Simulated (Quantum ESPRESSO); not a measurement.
A run of Quantum ESPRESSO 7.5 is set up as follows.

pw.in

```
&CONTROL
  calculation = 'scf'
  prefix = 'pwscf'
  outdir = './tmp'
  pseudo_dir = './pseudo'
  tprnfor = .true.
  tstress = .true.
  disk_io = 'low'
/
&SYSTEM
  ibrav = 0
  nat = 2
  ntyp = 2
  ecutwfc = 55
  ecutrho = 440
  nbnd = 21
  input_dft = 'pbesol'
  occupations = 'smearing'
  smearing = 'fd'
  degauss = 0.00367493
  nspin = 2
  starting_magnetization(1) = 0.4118
  starting_magnetization(2) = 0
/
&ELECTRONS
  conv_thr = 4d-10
  electron_maxstep = 120
  mixing_beta = 0.3
/
ATOMIC_SPECIES
Eu   151.9640 Eu.paw.z_17.atompaw.wentzcovitch.v1.2.upf
O     15.9990 O.pbe-n-kjpaw_psl.0.1.UPF
CELL_PARAMETERS angstrom
   0.0000000000    2.5719500000    2.5719500000
   2.5719500000    0.0000000000    2.5719500000
   2.5719500000    2.5719500000    0.0000000000
ATOMIC_POSITIONS crystal
Eu     0.0000000000    0.0000000000    0.0000000000
O      0.5000000000    0.5000000000    0.5000000000
K_POINTS automatic
9 9 9 0 0 0
```

The input pp_density.in:

```
&INPUTPP
  prefix = 'pwscf'
  outdir = './tmp'
  filplot = 'density.dat'
  plot_num = 0
/
&PLOT
  nfile = 1
  filepp(1) = 'density.dat'
  iflag = 3
  output_format = 6
  fileout = 'density.cube'
/
```

File pp_potential.in:

```
&INPUTPP
  prefix = 'pwscf'
  outdir = './tmp'
  filplot = 'potential.dat'
  plot_num = 11
/
&PLOT
  nfile = 1
  filepp(1) = 'potential.dat'
  iflag = 3
  output_format = 6
  fileout = 'potential.cube'
/
```

pp_spin.in

```
&INPUTPP
  prefix = 'pwscf'
  outdir = './tmp'
  filplot = 'spin.dat'
  plot_num = 6
/
&PLOT
  nfile = 1
  filepp(1) = 'spin.dat'
  iflag = 3
  output_format = 6
  fileout = 'spin.cube'
/
```

Potentials or basis: SSSP 1.3 efficiency PBE.

Run with:

```sh
$ OMP_NUM_THREADS=1 mpirun -n 2 pw.x -nk 2 -in pw.in > pw.out
$ OMP_NUM_THREADS=1 mpirun -n 1 pp.x -in pp_density.in > pp_density.out
$ OMP_NUM_THREADS=1 mpirun -n 1 pp.x -in pp_potential.in > pp_potential.out
$ OMP_NUM_THREADS=1 mpirun -n 1 pp.x -in pp_spin.in > pp_spin.out
```

Question: Predict the net moment.

Answer: 6.95 μB per cell.

Question: Predict the band gap on the k mesh.

Answer: None (metal or under the smearing width).

Question: Estimate the site moments.

Answer: Eu +6.56; O -0.08 μB.

Caveat: spin-orbit coupling is left out, which moves the levels of the heavy elements; a cell with one magnetic atom can't hold antiferromagnetic order, which such compounds often take; without U or exact exchange the f levels are misplaced, which can close gaps and shift moments and volumes. The state reached can hang on the start; a lower one may exist.

The gap isn't set beside the measured one, since this odd mesh misses points on the zone boundary.

Timing: the PBEsol single point behind this (2 atoms in its input) took 2.1 min of wall time on 2 MPI ranks of AMD EPYC 7571. The host was shared with other jobs.
